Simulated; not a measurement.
The system is Mn3Si.

```
CELL_PARAMETERS angstrom
0.00000 2.86100 2.86100
2.86100 0.00000 2.86100
2.86100 2.86100 0.00000
ATOMIC_POSITIONS crystal
Mn 0.75000 0.75000 0.75000
Mn 0.25000 0.25000 0.25000
Mn 0.50000 0.50000 0.50000
Si 0.00000 0.00000 0.00000
```

Base run:

```yaml
Program: an electronic-structure code
Functional: PBEsol
Potentials_or_basis: built-in PAW
Cutoff: "420 eV (not typed: the program's choice for these potentials)"
k_mesh: 7 × 7 × 7
Occupations: fermi-dirac, width 0.05 eV
Spin: collinear spin, ferromagnetic start
Starting_moments: "[5.0, 5.0, 5.0, 0.0] μB"
Fixed_moment: 15 μB
```

Its results: pressure 88.5 GPa; site moments Mn +4.14, +4.27; Si +0.47 μB.

Q: After a change of settings the same cell gave: pressure 12.4 GPa; site moments Mn +2.85; Si -0.05 μB. Which change was it?
A. fixed moment from 15 μB to 3 μB; moments at the start from [5.0, 5.0, 5.0, 0.0] to [1.0, 1.0, 1.0, 0.0]
B. fixed moment from 15 μB to 9 μB; moments at the start from [5.0, 5.0, 5.0, 0.0] to [3.0, 3.0, 3.0, 0.0]
C. fixed moment from 15 μB to 18 μB; moments at the start from [5.0, 5.0, 5.0, 0.0] to [6.0, 6.0, 6.0, 0.0]
D. fixed moment from 15 μB to 24 μB; moments at the start from [5.0, 5.0, 5.0, 0.0] to [8.0, 8.0, 8.0, 0.0]

A: B.

Caveats: the total moment is fixed, so each spin has its own Fermi level; the PAW data sets come from PBE, with cores solved anew for the run's functional, which leaves a small shift of forces and pressure; the thresholds are loose for stress; the pressure on the cell as given is tens of GPa (some runs).

Time and hardware: 7 timed runs behind this (PBEsol single point; inputs of 4 atoms) needed 2.4 to 3.1 s of wall time each (median 2.8 s), on 2 threads of AMD EPYC 7R43 (Zen 3). Launch command: `dft run input.yaml --threads 2 --pin off --max-ram 5632MiB --backend cpu --events-out ev --progress --plain --runs-dir out`. The hosts were shared, so the times are rough. The program was a development build.
